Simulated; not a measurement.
TiPbO3:

```
CELL_PARAMETERS angstrom
3.87955 0.00000 0.00000
0.00000 3.87955 0.00000
0.00000 0.00000 4.28589
ATOMIC_POSITIONS crystal
Pb 0.00000 0.00000 0.12359
Ti 0.50000 0.50000 0.58251
O 0.50000 0.50000 0.99578
O 0.50000 0.00000 0.49416
O 0.00000 0.50000 0.49416
```

The cell is a database's computed one.

```yaml
Program: an electronic-structure code
Task: single point
Functional: PBE
Potentials_or_basis: built-in PAW
Cutoff: "420 eV (not typed: the program's choice for these potentials)"
k_mesh: 7 × 7 × 6
Occupations: fermi-dirac, width 0.05 eV
Spin: no spin polarisation
```

On this cell: pressure 3.5 GPa; largest force 0.159 eV/Å; band gap on the k mesh 1.92 eV, indirect (least direct gap 2.41 eV).

The same run follows on a disturbed copy (atoms moved at random, drawn with an rms of 0.05 Å):

```xyz
5
Lattice="3.8796 0.0000 0.0000 0.0000 3.8796 0.0000 0.0000 0.0000 4.2859" Properties=species:S:1:pos:R:3 pbc="T T T"
Pb    0.0060   -0.0136    0.5051
Ti    1.9373    1.9690    2.4274
O     2.0107    1.9258    4.3159
O     1.9612    0.0242    2.1095
O    -0.0185    1.9612    2.1198
```

What does the disturbed cell give?

The energy moves by +26.0 meV/atom; pressure 0.8 GPa; largest force 1.549 eV/Å; band gap on the k mesh 1.57 eV, indirect (least direct gap 2.23 eV).

Forces in eV/Å, atoms in the order of the input:
```
Pb  -0.082  0.124 -0.404
Ti   0.115 -0.165  1.536
O   -0.345  0.189 -1.413
O   -0.180 -0.149  0.161
O    0.492  0.002  0.121
```

Stress tensor (GPa, compression positive):
```
 3.35  0.03 -0.32
 0.03  3.19 -0.16
-0.32 -0.16 -4.22
```

Caveats: odd divisions of the mesh miss points on the zone boundary, where band edges often lie, so the gap on the mesh can be too wide; spin-orbit coupling is left out, which as a rule narrows the gap of such compounds by several tenths of an eV.

A k mesh can miss the band edges.

Time and hardware: of two timed runs behind this (PBE single point; inputs of 5 atoms), the shorter took 3.9 s of wall time and the longer 13 s, on one thread of Intel Xeon at 2.3 GHz. Launch command: `dft run input.yaml --threads 1 --pin off --max-ram 3584MiB --backend cpu --events-out ev --progress --plain --runs-dir out`. The hosts were shared, and the program was a development build.
